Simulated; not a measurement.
**LiVS2 (P-3m1): equation of state**

One table from this session's results is given with a row withheld; the runs are named, their logs left out.

Method: DFT PBE, scalar-relativistic, plane waves, PAW.

Spin polarisation is switched off on purpose; where the compound carries moments, volume, stiffness and gap are then not the real material's.

## The starting structure

Symmetry: P-3m1, No. 164, trigonal system. The conventional cell has a = 3.329 Å, b = 3.329 Å, c = 6.177 Å, α = 90.00°, β = 90.00°, γ = 120.00°. Li (site symmetry -3m) has 6 S at 2.54 Å as nearest neighbours. V (site symmetry -3m) is surrounded by 6 S at 2.40 Å. S (site symmetry 3m) is surrounded by 3 V at 2.40 Å and 3 Li at 2.54 Å.

Structure file:

```xyz
4
Lattice="3.3288 0.0000 0.0000 -1.6644 2.8829 0.0000 0.0000 0.0000 6.1774" Properties=species:S:1:pos:R:3 pbc="T T T"
Li    0.0000    0.0000    3.0887
V     0.0000    0.0000    0.0000
S     0.0000    1.9219    1.4299
S     1.6644    0.9610    4.7475
```

This cell comes from an earlier session at PBE: 14.821 Å³/atom at 0.00 GPa, on a 12×12×6 mesh.

Volume factors to run: 0.980, 1.020, 0.960, 1.040.

The first run:

File input.yaml:

```yaml
crystal:
  lattice:
    - [3.306501236, 0.0, 0.0]
    - [-1.653250618, 2.8635140681, 0.0]
    - [0.0, 0.0, 6.1359885022]
  atoms:
    - { symbol: Li, position: [0.0, 0.0, 0.5] }
    - { symbol: V, position: [0.0, 0.0, 0.0] }
    - { symbol: S, position: [0.3333333333, 0.6666666667, 0.2314742358] }
    - { symbol: S, position: [0.6666666667, 0.3333333333, 0.7685257642] }
basis:
  ecutwfc: 420
  ecutrho_ratio: 4
kpoints:
  mp_grid: { grid: [12, 12, 6] }
hamiltonian:
  xc: pbe
scf:
  occupations: { method: gaussian, width: 0.05 }
output:
  forces: true
  stress: true
  eigenvalues: true
relax:
  f_tol: 0.01
  max_steps: 40
  cell: { stress_tol: 0.1, fix: [volume] }
```

Run with:

```
$ dft run input.yaml --threads 1 --pin off --max-ram 2560MiB --backend cpu --events-out ev --progress --plain --runs-dir out
```

Steps of the session up to this table: Scaling the volume by 0.980; Scaling the volume by 1.020; Volume × 0.960; Volume × 1.040.

One table of the session follows, with a row left open; its other results are not shown here.

It belongs to the step «Energy and pressure against volume». 

```
volume (Å³/atom)  energy (meV/atom)  pressure (GPa)
          14.228               5.82            3.26
          14.524               1.40            1.55
          14.821               0.00            0.00
          15.117                  ?               ?
          15.413               5.03           -2.61
```

Q: Estimate the row for volume (Å³/atom) = 15.117 from the others.

Worked estimate for «energy (meV/atom)». A straight line through the neighbours (14.821, 0.00) and (15.413, 5.03) gives 0.00 + (5.03 − 0.00) × (15.117 − 14.821) / (15.413 − 14.821) = 2.52; a parabola fitted to 3 rows on both sides gives 1.21.

**Answer.** energy (meV/atom): 1.30; pressure (GPa): -1.38. In «energy (meV/atom)» the line misses by +1.22 and the parabola by -0.09.

Cost: 5 of the runs behind this (inputs of 4 atoms) took 38 to 85 s of wall time each (median 39 s), on one thread of Arm Neoverse N1. The hosts were shared with other jobs. The program was a development build.
